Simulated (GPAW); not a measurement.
Cr:

```
Cr
1.0
     2.71400    0.00000    0.00000
    -1.35700    2.35039    0.00000
     0.00000    0.00000    4.41000
Cr
2
Cartesian
  1.3570 0.7835 3.3075
  0.0000 1.5669 1.1025
```

This isn't the form of Cr at room conditions, which is bcc.

Base run:

* Program: GPAW 26.7.0
* Functional: PBEsol
* Potentials or basis: PAW data sets generated in the run's folder for this functional
* Cutoff: 600 eV
* Basis: pw
* k mesh: 10 × 10 × 5
* Occupations: fermi-dirac, width 0.05 eV
* Spin: collinear spin, ferromagnetic start
* Starting moments: [3.0, 3.0] μB
* Hubbard terms: Cr d U = 6 eV

Its results: pressure 53.0 GPa; net moment 9.47 μB per cell; site moments Cr +4.06 μB.

Question: The run is repeated on the same cell with these changes: hubbard terms from Cr d U = 6 eV to none. What comes out?

Answer: Pressure -31.5 GPa; net moment 1.94 μB per cell; site moments Cr +0.86 μB.

Caveats: the pressure on the cell as given is tens of GPa; the U is typed as a test and isn't derived for this compound (some runs).

Wall time of the runs with 2 atoms in the input: PBEsol+U band structure, 48 s; PBEsol band structure, 58 s. They ran on one thread of AMD EPYC 7R43 (Zen 3). Each time covers all that its run computed. The hosts were shared with other jobs.
